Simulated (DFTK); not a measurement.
# LaSb under changes of volume

One of the cells (34.170 Å³/atom); the others are scaled copies at fixed shape and fractional positions:

```
La Sb
1.0
     0.00000    3.24500    3.24500
     3.24500    0.00000    3.24500
     3.24500    3.24500    0.00000
La Sb
1 1
Direct
  0.00000 0.00000 0.00000
  0.50000 0.50000 0.50000
```

```yaml
Program: DFTK 0.8.2
Functional: PBEsol
Potentials_or_basis: dojo.nc.sr.pbesol.v0_4_1.standard.upf (PBEsol)
Cutoff: 1497 eV
k_mesh: 7 × 7 × 7
Occupations: fermi-dirac, width 0.05 eV
Spin: no spin polarisation
```

| volume (Å³/atom) | energy over the lowest point (meV/atom) | pressure (GPa) |
| --- | --- | --- |
| 32.120 | ? | ? |
| 32.803 | 3.31 | 1.4 |
| 33.487 | 0.00 | 0.1 |
| 34.170 | 1.80 | -1.0 |
| 34.853 | 8.20 | -2.0 |
| 35.537 | 18.70 | -2.9 |
| 36.220 | 32.87 | -3.7 |

Task: What does the run at 32.120 Å³/atom give?

Result: Energy over the lowest point 12.29 meV/atom; pressure 2.8 GPa.

Worked out: A Birch-Murnaghan fit of order 3 (a polynomial in V^(-2/3)) to the other rows has its minimum at 33.57 Å³/atom with B0 = V·E''(V) = 58 GPa and B' = 4.4. It gives 12.34 meV/atom at 32.120 Å³/atom, against the run's 12.29, and -dE/dV = 2.8 GPa, against 2.8.

Energies are extrapolated to zero smearing.

Time and hardware: 7 timed runs behind this (PBEsol single point; inputs of 2 atoms) took 3.2 to 3.9 min of wall time each (median 3.3 min), on one thread of Intel Xeon Platinum 8488C (Sapphire Rapids). Launch command: `julia --threads=1 run.jl`. The hosts were shared with other jobs.
